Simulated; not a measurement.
**AgI: what relativity and spin–orbit coupling change**

```yaml
crystal:
  lattice:
    - [0.00000, 3.08450, 3.08450]
    - [3.08450, 0.00000, 3.08450]
    - [3.08450, 3.08450, 0.00000]
  atoms:
    - { symbol: Ag, position: [0.00000, 0.00000, 0.00000] }
    - { symbol: I, position: [0.50000, 0.50000, 0.50000] }
```

Atom numbers follow the list: Ag1, I2.

Structure from Materials Project entry mp-22919 (possibly hypothetical), not relaxed further.

One fixed cell is solved with LDA by LAPW (all electrons) under different relativistic treatments. Pressure is positive in compression.

The runs use a Γ-centred 9×9×9 k mesh, Fermi–Dirac smearing of 0.03 eV, basis error target 0.25 meV/atom, no spin polarisation.

Gaps under 0.4 eV may close at points that the mesh misses.

```json
{"setting": "scalar-relativistic", "P (GPa)": "-5.22", "gap on the k mesh (eV)": "0.67"}
{"setting": "non-relativistic", "P (GPa)": "-3.41", "gap on the k mesh (eV)": "?"}
{"setting": "with spin–orbit coupling", "P (GPa)": "-5.15", "gap on the k mesh (eV)": "?"}
{"setting": "scalar-relativistic, point nuclei", "P (GPa)": "-5.22", "gap on the k mesh (eV)": "0.67"}
```

Question: What belongs in the row "non-relativistic", column "gap on the k mesh (eV)"?

Answer: 1.38.

Question: What belongs in the row "with spin–orbit coupling", column "gap on the k mesh (eV)"?

Answer: 0.41.

Cost: 4 timed runs behind this (inputs of 2 atoms) took 12 s to 2.4 min of wall time each, on one thread (processor not recorded). The program was a development build.
